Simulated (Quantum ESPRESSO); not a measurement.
Crystal: Te.

```xyz
2
Lattice="-2.9578 3.8760 1.5352 2.9578 -3.8760 1.5352 2.9578 3.8760 -1.5352" Properties=species:S:1:pos:R:3 pbc="T T T"
Te    2.9578   -1.9380    0.7704
Te    0.0000    5.8139    0.7647
```

This isn't the form of Te at room conditions, which is trigonal, of chains.

| Quantity | Value |
| --- | --- |
| Program | Quantum ESPRESSO 7.5 |
| Task | single point |
| Functional | PBE |
| Potentials or basis | SSSP 1.3 efficiency PBE |
| Cutoff | 748 eV |
| Density cutoff | 5987 eV |
| k mesh | 10 × 10 × 10 |
| Occupations | fermi-dirac, width 0.05 eV |
| Spin | no spin polarisation |

On this cell: pressure 0.6 GPa; largest force under 0.003 eV/Å; band gap on the k mesh none (metal or under the smearing width).

The same run follows on a disturbed copy (atoms moved at random, drawn with an rms of 0.05 Å):

```xyz
2
Lattice="-2.9578 3.8760 1.5352 2.9578 -3.8760 1.5352 2.9578 3.8760 -1.5352" Properties=species:S:1:pos:R:3 pbc="T T T"
Te    2.9262   -1.8450    0.7530
Te    0.0535    5.8179    0.7161
```

Q: What does the disturbed cell give?

A: The energy (extrapolated to zero smearing) moves by -0.9 meV/atom; pressure 0.8 GPa; largest force 0.043 eV/Å; band gap on the k mesh none (metal or under the smearing width).

Forces in eV/Å, atoms in the order of the input:
```
Te   0.016 -0.037 -0.013
Te  -0.016  0.037  0.013
```

Stress tensor (GPa, compression positive):
```
 2.36  0.01 -0.03
 0.01  0.23 -0.01
-0.03 -0.01 -0.11
```

Cost: of two timed runs behind this (PBE single point; inputs of 2 atoms), the shorter took 78 s of wall time and the longer 3.3 min, on 2 MPI ranks of Arm Neoverse V1. Launch command: `OMP_NUM_THREADS=1 mpirun -n 2 pw.x -nk 2 -in pw.in > pw.out`. The hosts were shared, so the times are rough.
